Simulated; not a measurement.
## Li3As and a denser form

Method: DFT PBE, scalar-relativistic, plane waves, PAW. Settings: cutoff 420 eV, Γ-centred meshes spaced at most about 0.3 Å⁻¹ (2π included), Gaussian smearing. No spin polarisation.

All energies are static (0 K, no zero-point motion). All cells are relaxed at this level.

```tsv
form	space group	conventional cell	V (Å³/atom)	E over A (meV/atom)
A	P6_3/mmc (No. 194)	a = 4.364 Å, c = 7.792 Å	16.07	0
B	Fm-3m (No. 225)	a = 6.131 Å	14.40	23
```

Q: Estimate the pressure at which B overtakes A in enthalpy, neglecting compression.

A: With H = E + PV and fixed volumes, the enthalpies cross at P = ΔE/(V_A − V) for a denser form of volume V). For B: 0.023 eV / 1.67 Å³ = 0.0138 eV/Å³ = 2.2 GPa. (1 eV/Å³ = 160.2 GPa.) The more open form is usually the softer one, so ΔV shrinks under load and the true crossing tends to lie higher; dense phases that weren't computed may step in before it.

Q: How much more entropy per atom would B need to be favoured over A at 300 K and zero pressure?

A: ΔS = ΔE/T = 0.023 eV / 300 K, and with k_B = 8.617×10⁻⁵ eV/K that is 0.9 k_B per atom. Vibrational entropies of polymorphs differ by a few tenths of k_B per atom as a rule, so this is out of reach.

Origin: A, reached from a cell as deposited in COD, among other starts; B, invented.
